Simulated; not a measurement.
The system is TiRh.

```
CELL_PARAMETERS angstrom
3.11520 0.00000 0.00000
0.00000 3.11520 0.00000
0.00000 0.00000 3.11520
ATOMIC_POSITIONS crystal
Rh 0.00000 0.00000 0.00000
Ti 0.50000 0.50000 0.50000
```

The cell comes from a database or a generator and needn't be the stable form of this composition.

```yaml
Program: an electronic-structure code
Task: relaxation of cell and atoms
Functional: PBE
Dispersion: D4
Potentials_or_basis: built-in PAW
Cutoff: "420 eV (not typed: the program's choice for these potentials)"
k_mesh: 9 × 9 × 9
Occupations: fermi-dirac, width 0.05 eV
Spin: no spin polarisation
```

At the start: volume 15.12 Å³/atom.

**Question.** How do energy, volume and symmetry change on relaxing?

**Answer.** It ends after 5 steps and the volume is 14.66 Å³/atom (-3.0 %); space group Pm-3m (No. 221, to 0.05 Å).

The path:
```csv
step,energy change (eV),largest force (eV/Å),volume (Å³)
1,0.0000,0.0000,30.23
2,-0.0031,0.0000,28.51
3,-0.0173,0.0000,29.36
4,-0.0173,0.0000,29.31
5,-0.0170,0.0000,29.31
```

Final structure:
```yaml
crystal:
  lattice:
    - [3.08335, 0.00000, 0.00000]
    - [0.00000, 3.08335, 0.00000]
    - [0.00000, 0.00000, 3.08335]
  atoms:
    - { symbol: Rh, position: [0.00000, 0.00000, 0.00000] }
    - { symbol: Ti, position: [0.50000, 0.50000, 0.50000] }
```

Caveat: the plane-wave basis is chosen anew once the cell has moved, so the energies of steps on either side of that aren't comparable; pairwise dispersion overbinds metals, which lowers pressure and volume.

Time and hardware: the PBE+D4 cell relaxation behind this (2 atoms in its input) took 3.4 s of wall time on 2 threads of Intel Xeon Platinum 8488C (Sapphire Rapids), with a peak memory of 0.33 GiB. The command was `dft run input.yaml --threads 2 --pin off --max-ram 5632MiB --backend cpu --events-out ev --progress --plain --runs-dir out`. The host was shared, and the program was a development build.
